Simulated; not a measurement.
## How the functional moves the response of TiRu (Pm-3m) (LDA, PBEsol)

```
Ti Ru
1.0
     3.02132    0.00000    0.00000
     0.00000    3.02132    0.00000
     0.00000    0.00000    3.02132
Ti Ru
1 1
Direct
  0.50000 0.50000 0.50000
  0.00000 0.00000 0.00000
```

This cell (13.79 Å³ an atom) was relaxed by PAW under LDA, and each functional gets its own cell relaxed so. Quantity: elastic moduli (Hill averages, relaxed ions; θ_D from sound speeds over directions).

Runs: (1) LDA, all-electron LAPW, scalar-relativistic; k mesh 14×14×14, strains of ±0.003, Fermi-Dirac smearing of 0.080 eV, basis error target 1 meV/atom. (2) PBEsol, all-electron LAPW, scalar-relativistic; k mesh 16×16×16, strains of ±0.003, Fermi-Dirac smearing of 0.050 eV, basis error target 1 meV/atom.

Under LDA: B = 249 GPa, G = 118 GPa, C11 = 472 GPa, C44 = 93.5 GPa, ν = 0.295, θ_D = 499 K.

Q: Which way does PBEsol move the volume, and by how much?

A: a = 3.046 Å, 14.13 Å³ an atom: 2.5 % larger.

Q: What does PBEsol give for these quantities?

A: 

| quantity | LDA | PBEsol | change |
| --- | --- | --- | --- |
| B | 249 GPa | 233 GPa | -6 % |
| G | 118 GPa | 112 GPa | -5 % |
| C11 | 472 GPa | 438 GPa | -7 % |
| C44 | 93.5 GPa | 90.3 GPa | -3 % |
| ν | 0.295 | 0.293 | under 1 % |
| θ_D | 499 K | 488 K | -2 % |

Caveats: responses of metals move with mesh and smearing.

Wall time of the runs with 2 atoms in the input: PBEsol elastic-constant run, 10 min on one thread of Arm Neoverse V1; LDA elastic-constant run, 15 min on one thread of Arm Neoverse V2. Launch command: `dft run input.yaml --threads 1 --pin off --max-ram 2560MiB --backend cpu --events-out ev --progress --plain --runs-dir out`. This isn't a like-for-like benchmark. The hosts were shared with other jobs. The program was a development build.
